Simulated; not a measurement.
Relaxation of LaRuSi, step by step

Computed with an electronic-structure code (plane waves, PAW, 420 eV cutoff): HSE06, scalar-relativistic, no spin polarisation, Γ-centred 6×6×4 mesh, 0.05 eV Gaussian smearing. The datasets are the program's generated set soft_2.

The chain of runs began from a cell as deposited in COD, expanded in volume.

```yaml
crystal:
  lattice:
    - [4.231148921, 0.0, 0.0]
    - [0.0, 4.231148921, 0.0]
    - [0.0, 0.0, 7.1139994761]
  atoms:
    - { symbol: La, position: [0.5, 0.0, 0.6840479011] }
    - { symbol: La, position: [0.0, 0.5, 0.3159520989] }
    - { symbol: Si, position: [0.5, 0.0, 0.1664946636] }
    - { symbol: Si, position: [0.0, 0.5, 0.8335053364] }
    - { symbol: Ru, position: [0.0, 0.0, 0.0] }
    - { symbol: Ru, position: [0.5, 0.5, 0.0] }
basis:
  ecutwfc: 420
  ecutrho_ratio: 4
kpoints:
  mp_grid: { grid: [6, 6, 4] }
hamiltonian:
  xc: hse06
scf:
  occupations: { method: gaussian, width: 0.05 }
output:
  forces: true
  stress: true
  eigenvalues: true
relax:
  f_tol: 0.01
  max_steps: 40
  cell: { stress_tol: 0.1, fix: [volume] }
```

Launched as:
```sh
dft run input.yaml --threads 4 --pin off --max-ram 8192MiB --backend cpu --events-out ev --progress --plain --runs-dir out
```

Positions (Å) and forces (eV/Å) at the first step:

```xyz
6
Lattice="4.231 0.000 0.000 0.000 4.231 0.000 0.000 0.000 7.114" Properties=species:S:1:pos:R:3:forces:R:3 pbc="T T T"
La    2.116    0.000    4.866    0.000    0.000    0.176
La    0.000    2.116    2.248    0.000    0.000   -0.176
Si    2.116    0.000    1.184    0.000    0.000   -0.463
Si    0.000    2.116    5.930    0.000    0.000    0.463
Ru    0.000    0.000    0.000    0.000    0.000    0.000
Ru    2.116    2.116    0.000    0.000    0.000    0.000
```

Task: Where does the relaxation end?

Result: After 5 further evaluations the energy is 3.6 meV/atom lower and the largest force component 0.001 eV/Å; space group P4/nmm. The volume was held, and the pressure there is 1.2 GPa, so this isn't the equilibrium cell.
```xyz
6
Lattice="4.213 0.000 0.000 0.000 4.213 0.000 0.000 0.000 7.174" Properties=species:S:1:pos:R:3 pbc="T T T"
La    2.107    0.000    4.925
La    0.000    2.107    2.249
Si    2.107    0.000    1.151
Si    0.000    2.107    6.024
Ru    0.000    0.000    0.000
Ru    2.107    2.107    0.000
```

The course:

```tsv
step	E − E(end) (meV/atom)	largest force component (eV/Å)	P (GPa)	a (Å)	b (Å)	c (Å)	accepted
1	3.57	0.463	-0.51	4.231	4.231	7.114	yes
2	3.03	0.387	1.71	4.234	4.234	7.105	yes
3	0.24	0.058	0.82	4.225	4.225	7.136	yes
4	0.04	0.024	0.99	4.219	4.219	7.155	yes
5	-0.01	0.001	1.22	4.213	4.213	7.174	yes
6	0.00	0.001	1.22	4.213	4.213	7.174	yes
```

Late in the path the plane-wave basis is renewed for the changed cell, which shifts energy and pressure at the same geometry (Pulay error), so rows before the renewal hold an offset.

Step 2 in full:

```xyz
6
Lattice="4.234 0.000 0.000 0.000 4.234 0.000 0.000 0.000 7.105" Properties=species:S:1:pos:R:3:forces:R:3 pbc="T T T"
La    2.117    0.000    4.907    0.000    0.000   -0.387
La    0.000    2.117    2.198    0.000    0.000    0.387
Si    2.117    0.000    1.144    0.000    0.000    0.139
Si    0.000    2.117    5.962    0.000    0.000   -0.139
Ru    0.000    0.000    0.000    0.000    0.000    0.000
Ru    2.117    2.117    0.000    0.000    0.000    0.000
```

Cost: 8.5 min on 4 threads of Intel(R) Xeon(R) Platinum 8223CL CPU @ 3.00GHz (Skylake/Cascade Lake) (shared host), peak memory 5.4 GiB.

Scalar-relativistic only: spin–orbit splittings of the heavy atoms' levels are missing. For a metal under a hybrid functional this mesh is coarse.
